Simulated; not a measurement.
Wanted: the native input for a run.

- Task: atomic charges
- Functional: PBEsol
- Dispersion: D3(BJ)
- Potentials or basis: built-in PAW
- Cutoff: 420 eV (not typed: the program's choice for these potentials)
- k mesh: 8 × 8 × 5
- Occupations: methfessel-paxton, width 0.1 eV
- Spin: collinear spin, program default start
- Fixed moment: 0 μB
- Hubbard terms: Ni d U = 1 eV
- Hubbard projectors: ortho-atomic (the default)
- Double counting: fll (the default)

Crystal: NiBi.

```xyz
4
Lattice="4.1179 0.0000 0.0000 -2.0590 3.5662 0.0000 0.0000 0.0000 5.2438" Properties=species:S:1:pos:R:3 pbc="T T T"
Bi    2.0590    1.1887    3.9329
Bi    0.0000    2.3775    1.3110
Ni    0.0000    0.0000    0.0000
Ni    0.0000    0.0000    2.6219
```

The cell comes from a database or a generator and needn't be the stable form of this composition.

The input as run:

input.yaml

```yaml
crystal:
  lattice:
    - [4.1179380196, 0.0, 0.0]
    - [-2.0589690098, 3.5662389362, 0.0]
    - [0.0, 0.0, 5.24380966]
  atoms:
    - { symbol: Bi, position: [0.6666666667, 0.3333333333, 0.75] }
    - { symbol: Bi, position: [0.3333333333, 0.6666666667, 0.25] }
    - { symbol: Ni, position: [0.0, 0.0, 0.0] }
    - { symbol: Ni, position: [0.0, 0.0, 0.5] }
hamiltonian:
  xc: pbesol
  pseudopotentials: { kind: paw }
  dispersion: d3bj
  hubbard: { sites: [{ species: Ni, l: d, u_eff: 1.0 }] }
magnetization:
  spin_polarized: true
  initial_magnetization: 0.0
  spin_locking: { lock_magnetization: hard }
kpoints:
  mp_grid: { grid: [8, 8, 5] }
scf:
  occupations: { method: methfessel_paxton, width: 0.1 }
output:
  forces: true
  stress: true
  eigenvalues: true
  bader: true
  populations: intrinsic
```

Potentials or basis: built-in PAW.

Launch:

```bash
$ dft run input.yaml --threads 2 --pin off --max-ram 5632MiB --backend cpu --events-out ev --progress --plain --runs-dir out
```

It gave:

| Property | Result |
| --- | --- |
| Pressure | -6.4 GPa |
| Net moment | 0.00 μB per cell |
| Absolute moment | 0.00 μB per cell |
| Bader charges | Bi +0.26; Ni -0.26 e |

Caveat: the magnetic or orbital state may not be the lowest; spin-orbit coupling is left out, which moves the levels of the heavy elements; the total moment is fixed, so each spin has its own Fermi level; the PAW data sets come from PBE, with cores solved anew for the run's functional, which leaves a small shift of forces and pressure; the U is typed as a test and isn't derived for this compound; the thresholds are loose for stress.

Wall time 17 s on 2 threads of Arm Neoverse V1, with other jobs on the host, peak memory 0.51 GiB.
